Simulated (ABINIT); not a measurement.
A run of ABINIT 10.8.3 (patched build) is set up as follows.

run.abi

```
# Datasets: ground state, then fixed potential
ndtset 2

# Pseudopotentials
pp_dirpath "./"
pseudos "Y.GGA_PBE-JTH.xml, N.GGA_PBE-JTH.xml"

# Structure
acell 6.5168334932 6.5168334932 6.5168334932
rprim
     0.0000000000     0.7071067812     0.7071067812
     0.7071067812     0.0000000000     0.7071067812
     0.7071067812     0.7071067812     0.0000000000
ntypat 2
znucl 39 7
natom 2
typat 1 2
xred
     0.0000000000     0.0000000000     0.0000000000
     0.5000000000     0.5000000000     0.5000000000

# Plane-wave basis
ecut 843.552974 eV
pawecutdg 53.0

# Exchange and correlation
ixc -497498
usekden 1
pawxcdev 0

# Bands and occupations
occopt 3
tsmear 0.05 eV

# SCF cycle
nstep 100

# Output
iomode 3
prtwf 0
prteig 0
prtebands 0
prtden1 1
prtkden1 1
prtvha1 1
prtvclmb1 1
prtpot1 1

# Dataset 1
kptopt1 1
ngkpt1 9 9 9
nshiftk1 1
shiftk1 0.0 0.0 0.0
nband1 12
tolvrs1 1.0e-7

# Dataset 2: bands along G-X-W-K-G-L-U-W-L-K
iscf2 -2
getden2 1
getkden2 1
nband2 18
nbdbuf2 4
tolwfr2 1.0e-11
kptopt2 -9
ndivsm2 6
prteig2 1
prtvol2 -3
kptbounds2
     0.0000000000     0.0000000000     0.0000000000
     0.5000000000     0.0000000000     0.5000000000
     0.5000000000     0.2500000000     0.7500000000
     0.3750000000     0.3750000000     0.7500000000
     0.0000000000     0.0000000000     0.0000000000
     0.5000000000     0.5000000000     0.5000000000
     0.6250000000     0.2500000000     0.6250000000
     0.5000000000     0.2500000000     0.7500000000
     0.5000000000     0.5000000000     0.5000000000
     0.3750000000     0.3750000000     0.7500000000
```

Potentials or basis: JTH PAW PBE v2.0.

Run with:

```sh
$ abinit run.abi > log 2>&1
```

Q: Predict the band gap along the path.

A: 0.54 eV, indirect (least direct gap 0.93 eV).

Q: Predict the pressure.

A: 4.2 GPa.

Q: Predict the band gap on the k mesh.

A: 0.60 eV, indirect (least direct gap 1.01 eV).

Levels at the corners of the path, in eV from the valence-band top:
| point | band 5 | band 6 | band 7 | band 8 | band 9 | band 10 | band 11 | band 12 |
| --- | --- | --- | --- | --- | --- | --- | --- | --- |
| Γ | -13.69 | 0.00 | 0.00 | 0.00 | 3.57 | 3.57 | 3.57 | 4.90 |
| X | -13.31 | -1.52 | -0.39 | -0.39 | 0.54 | 7.37 | 7.86 | 8.46 |
| W | -12.79 | -2.20 | -1.54 | -1.54 | 4.46 | 4.46 | 7.89 | 8.47 |
| K | -12.83 | -2.19 | -1.60 | -1.35 | 2.85 | 6.83 | 7.59 | 8.33 |
| Γ | -13.69 | 0.00 | 0.00 | 0.00 | 3.57 | 3.57 | 3.57 | 4.90 |
| L | -11.90 | -4.10 | -2.31 | -2.31 | 6.26 | 6.93 | 6.93 | 7.38 |
| U | -12.83 | -2.19 | -1.60 | -1.35 | 2.85 | 6.83 | 7.59 | 8.33 |
| W | -12.79 | -2.20 | -1.54 | -1.54 | 4.46 | 4.46 | 7.89 | 8.47 |
| L | -11.90 | -4.10 | -2.31 | -2.31 | 6.26 | 6.93 | 6.93 | 7.38 |
| K | -12.83 | -2.19 | -1.60 | -1.35 | 2.85 | 6.83 | 7.59 | 8.33 |

Caveat: the PAW data sets were made with another functional, which shifts forces and pressure a little. r2SCAN opens gaps a little over a GGA but as a rule still falls short of measured ones.

Time and hardware: the r2SCAN band structure behind this (2 atoms in its input) took 5.4 min of wall time on one thread of Intel Xeon Platinum 8259CL (Skylake/Cascade Lake). The host was shared with other jobs.
